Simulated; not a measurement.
Set up this calculation, as the native input.

| Quantity | Value |
| --- | --- |
| Task | density of states |
| Functional | r2SCAN |
| Potentials or basis | all-electron LAPW, scalar-relativistic |
| Cutoff | 261 eV (chosen from the basis error) |
| Basis error allowed | 0.001 eV/atom |
| k mesh | 11 × 11 × 6 |
| Occupations | tetrahedron |
| Spin | no spin polarisation |

The system is Tc.

```
Tc
1.0
     2.74000    0.00000    0.00000
    -1.37000    2.37291    0.00000
     0.00000    0.00000    4.39800
Tc
2
Direct
  0.66667 0.33333 0.75000
  0.33333 0.66667 0.25000
```

The input as run:

input.yaml

```yaml
crystal:
  lattice:
    - [2.74, 0.0, 0.0]
    - [-1.37, 2.3729096064, 0.0]
    - [0.0, 0.0, 4.398]
  atoms:
    - { symbol: Tc, position: [0.6666666667, 0.3333333333, 0.75] }
    - { symbol: Tc, position: [0.3333333333, 0.6666666667, 0.25] }
kpoints:
  mp_grid: { grid: [11, 11, 6] }
scf:
  occupations: { method: tetrahedron }
hamiltonian:
  xc: r2scan
  pseudopotentials: { kind: all_electron, lapw: { basis_error: 0.001 } }
output:
  forces: true
  stress: true
  eigenvalues: true
  dos: { projected: false, de: 0.1, e_range: [-10, 8] }
```

Potentials or basis: all-electron LAPW, scalar-relativistic.

Launch:

```bash
$ dft run input.yaml --threads 1 --pin off --max-ram 3072MiB --backend cpu --events-out ev --progress --plain --runs-dir out
```

It gave:

```yaml
Pressure: -2.0 GPa
Band_gap_on_the_k_mesh: none (metal or under the smearing width)
```

Caveat: the program warned that the printed levels may be off, so bands, gaps and densities of states are rough; with tetrahedron occupations forces and stress needn't match the slope of the energy.

Run time: 21 s on 1 thread of Intel(R) Xeon(R) Processor @ 2.70GHz, with other jobs on the host, peak memory 0.47 GiB.
